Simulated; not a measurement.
## CeO2: equation of state with PBEsol

**Measured values to compare with.**

“Atomistic and experimental study on thermal conductivity of bulk and porous cerium dioxide”, 2019, pmc:6474893 quotes, for a bulk crystal of CeO2 at 300 K: bulk modulus 204 GPa.

Crystal: CeO2.

```
CELL_PARAMETERS angstrom
0.00000 2.70365 2.70365
2.70365 0.00000 2.70365
2.70365 2.70365 0.00000
ATOMIC_POSITIONS crystal
Ce 0.00000 0.00000 0.00000
O 0.75000 0.75000 0.75000
O 0.25000 0.25000 0.25000
```

* Program: an electronic-structure code
* Task: equation of state
* Functional: PBEsol
* Potentials or basis: built-in PAW
* Cutoff: 420 eV
* Density cutoff: 1680 eV
* k mesh: 9 × 9 × 9
* Occupations: fermi-dirac, width 0.05 eV
* Spin: collinear spin, ferromagnetic start
* Starting moments: [1.0, 0.0, 0.0] μB

```
Equilibrium volume                      : 13.11 Å³/atom
Bulk modulus                            : 192 GPa
Pressure derivative of the bulk modulus : 4.5
```

Energy against volume, from the lowest point:
| volume (Å³/atom) | energy (meV/atom) |
| --- | --- |
| 12.385 | 26.41 |
| 12.648 | 10.20 |
| 12.912 | 1.68 |
| 13.175 | 0.00 |
| 13.439 | 4.63 |
| 13.702 | 14.80 |
| 13.966 | 29.85 |

All runs of the series together: 27 s on 2 threads of Intel(R) Xeon(R) Platinum 8259CL CPU @ 2.50GHz (Skylake/Cascade Lake), on a shared host.

Against the measured bulk modulus of CeO2, 204 GPa (300 K; quoted in “Atomistic and experimental study on thermal conductivity of bulk and porous cerium dioxide”, 2019, pmc:6474893), the calculated 192 GPa is off by -5.7 %. The fit is for a static lattice scaled at fixed shape and fixed fractional positions. The cell as given is a measured one (13.18 Å³/atom); PBEsol puts the equilibrium volume -0.5 % from it, thermal expansion not counted.

Caveat: without U or exact exchange the f levels are misplaced, which can shift volumes. The state reached can hang on the start; a lower one may exist.
